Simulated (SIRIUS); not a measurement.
**PbI2 under changes of volume**

One of the cells (41.788 Å³/atom); the others are scaled copies at fixed shape and fractional positions:

```
Pb I
1.0
     4.55500    0.00000    0.00000
    -2.27750    3.94475    0.00000
     0.00000    0.00000    6.97700
Pb I
1 2
Direct
  0.00000 0.00000 0.00000
  0.66667 0.33333 0.73500
  0.33333 0.66667 0.26500
```

| Property | Result |
| --- | --- |
| Program | SIRIUS 7.12.0 |
| Functional | PBEsol |
| Potentials or basis | PseudoDojo 0.4.1 PBEsol standard (scalar relativistic) |
| Cutoff | 960 eV |
| Density cutoff | 3840 eV |
| k mesh | 7 × 7 × 4 |
| Occupations | fermi-dirac, width 0.05 eV |
| Spin | no spin polarisation |

| volume (Å³/atom) | energy over the lowest point (meV/atom) | pressure (GPa) | gap on the mesh (eV) | largest force (eV/Å) |
| --- | --- | --- | --- | --- |
| 39.281 | 16.09 | 2.1 | 2.05 | 0.356 |
| 40.117 | 7.22 | 1.3 | 2.08 | 0.234 |
| 40.953 | 1.99 | 0.7 | 2.10 | 0.121 |
| 41.788 | 0.00 | 0.1 | 2.12 | 0.017 |
| 42.624 | 0.92 | -0.4 | 2.14 | 0.080 |
| 43.460 | ? | ? | ? | ? |
| 44.296 | 10.24 | -1.3 | 2.17 | 0.253 |

Question: What does the run at 43.460 Å³/atom give?

Answer: Energy over the lowest point 4.42 meV/atom; pressure -0.9 GPa; gap on the mesh 2.16 eV; largest force 0.170 eV/Å.

Worked out: A Birch-Murnaghan fit of order 3 (a polynomial in V^(-2/3)) to the other rows has its minimum at 41.93 Å³/atom with B0 = V·E''(V) = 27 GPa and B' = 4.7 at fixed shape and positions, which overstates the stiffness. It gives 4.42 meV/atom at 43.460 Å³/atom, against the run's 4.42, and -dE/dV = -0.9 GPa, against -0.9. A straight line through the other rows of the gap, of slope 0.986 eV per unit of ln V, gives 2.16 eV, against the run's 2.16.

Energies are extrapolated to zero smearing.

Caveats: spin-orbit coupling is left out, which as a rule narrows the gap of such compounds by several tenths of an eV; an odd mesh through Γ misses points on the zone boundary, where band edges often lie; this functional lacks dispersion, which binds the layers, so the pressure and a relaxed spacing across them are unreliable.

Timing: 7 timed runs behind this (PBEsol single point; inputs of 3 atoms) needed 21 to 31 s of wall time each (median 27 s), on 4 threads of Intel Xeon 6975P-C (Granite Rapids). The hosts were shared, so the times are rough.
